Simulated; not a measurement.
# Varying the input for Ti$_{2}$H$_{2}$Pd

The reference input for the program (plane-wave DFT with PAW):

```yaml
crystal:
  lattice:
    - [-1.429498, 1.429498, 6.266405]
    - [1.429498, -1.429498, 6.266405]
    - [1.429498, 1.429498, -6.266405]
  atoms:
    - { symbol: Ti, position: [0.659677, 0.659677, 0.0] }
    - { symbol: Ti, position: [0.340323, 0.340323, 0.0] }
    - { symbol: H, position: [0.186132, 0.186132, 0.0] }
    - { symbol: H, position: [0.813868, 0.813868, 0.0] }
    - { symbol: Pd, position: [0.0, 0.0, 0.0] }
basis:
  ecutwfc: 420
kpoints:
  mp_grid: { grid: [8, 8, 8] }
hamiltonian:
  xc: pbe
scf:
  occupations: { method: gaussian, width: 0.1 }
output:
  forces: true
  stress: true
  eigenvalues: true
```

Command:

```bash
dft run input.yaml --threads 1 --pin off --max-ram 1331MiB --backend cpu --events-out ev --progress --plain --runs-dir out
```

The run converges in 6 SCF iterations on 59 irreducible k-points: pressure -0.85 GPa, largest force 0.002 eV/Å, no gap.

These settings were drawn at random to show what each does; none of the numbers is a converged property of the crystal. Each trial's input is given as a difference from the reference's; energies are extrapolated to zero smearing where there is one, and pressure is positive in compression. Charged cells sit in a uniform background, and their pressures hang on that convention.

Trial 1:

```diff
 basis:
-  ecutwfc: 420
+  ecutwfc: "24 Ry"
 kpoints:
-  mp_grid: { grid: [8, 8, 8] }
+  mp_grid: { grid: [6, 6, 6], shift: [0.5, 0.5, 0] }
 scf:
+  max_iter: 40
```

The run converges in 7 SCF iterations on 42 irreducible k-points: energy 25.2 meV per atom above the reference, pressure -0.67 GPa, largest force 0.074 eV/Å, no gap. It warns that the cutoff lies under the recommended one, 420 eV for these potentials; that the mesh lowers the symmetry.

Trial 2 (volume scaled):

```diff
 crystal:
   lattice:
-    - [-1.429498, 1.429498, 6.266405]
-    - [1.429498, -1.429498, 6.266405]
-    - [1.429498, 1.429498, -6.266405]
+    - [-1.4037837531, 1.4037837531, 6.1536829919]
+    - [1.4037837531, -1.4037837531, 6.1536829919]
+    - [1.4037837531, 1.4037837531, -6.1536829919]
```

The run converges in 6 SCF iterations on 59 irreducible k-points: energy 11.9 meV per atom above the reference, pressure 8.37 GPa, largest force 0.053 eV/Å, no gap.

Trial 3:

```diff
 basis:
-  ecutwfc: 420
+  ecutwfc: 500
 kpoints:
-  mp_grid: { grid: [8, 8, 8] }
+  mp_grid: { grid: [6, 6, 6] }
 hamiltonian:
-  xc: pbe
+  xc: r2scan
```

The run converges in 8 SCF iterations on 30 irreducible k-points: pressure -3.68 GPa, largest force 0.029 eV/Å, no gap.

Trial 4:

```diff
 scf:
-  occupations: { method: gaussian, width: 0.1 }
+  occupations: { method: fermi_dirac }
```

The run converges in 6 SCF iterations on 59 irreducible k-points: energy 0.14 meV per atom below the reference, pressure -0.65 GPa, largest force 0.024 eV/Å, no gap.

Trial 5 (one atom moved):

```diff
 crystal:
   atoms:
-    - { symbol: Pd, position: [0.0, 0.0, 0.0] }
+    - { symbol: Pd, position: [0.0039895283, 0.0039895283, 0.0] }
+total_charge: 0.1
 basis:
-  ecutwfc: 420
+  ecutwfc: 150
 kpoints:
-  mp_grid: { grid: [8, 8, 8] }
+  mp_grid: { grid: [2, 2, 4] }
 hamiltonian:
+  dispersion: d3bj
 scf:
-  occupations: { method: gaussian, width: 0.1 }
+  occupations: { method: gaussian, width: 0.13 }
+  max_iter: 300
 output:
+  optics: { e_range: [0, 10], sigma: 0.2 }
```

The run converges in 14 SCF iterations on 8 irreducible k-points: pressure -46.09 GPa (with the neutralising background of the charged cell) (unreliable at so low a cutoff), largest force 4.448 eV/Å (unreliable too), no gap. It warns that the cutoff lies under the recommended one, 420 eV for these potentials; that optics were asked on partly filled bands; that the mesh lowers the symmetry.

Trial 6:

```diff
 basis:
-  ecutwfc: 420
+  ecutwfc: 680
```

The run converges in 6 SCF iterations on 59 irreducible k-points: energy 2.03 meV per atom below the reference, pressure -0.88 GPa, no gap.

Trial 7:

```diff
 basis:
-  ecutwfc: 420
+  ecutwfc: 430
```

The run converges in 6 SCF iterations on 59 irreducible k-points: energy 0.25 meV per atom below the reference, pressure -0.86 GPa, largest force 0.002 eV/Å, no gap.

Trial 8:

```diff
+total_charge: 0.1
 basis:
-  ecutwfc: 420
+  ecutwfc: 160
 hamiltonian:
-  xc: pbe
+  xc: pbesol
 scf:
+  mixing:
+    algorithm: broyden
+    beta: 0.34
+    ndim: 4
+    preconditioner: local_kerker
+  initial_density: { chi_scale: 0, normalization: atom }
+  max_iter: 52
 output:
-  forces: true
+  forces: false
```

The run converges in 12 SCF iterations on 59 irreducible k-points: pressure -46.76 GPa (with the neutralising background of the charged cell) (unreliable at so low a cutoff), no gap. It warns that the cutoff lies under the recommended one, 420 eV for these potentials; that the model core charge isn't resolved on the dense grid.

Wall time of the runs with 5 atoms in the input: PBEsol single point, 5.3 s; PBE single point (6 runs), 5.2 to 15 s each; r2SCAN single point, 12 s; PBE+D3(BJ) single point, 36 s. They ran on one thread (processor not recorded). This isn't a like-for-like benchmark. The program was a development build.
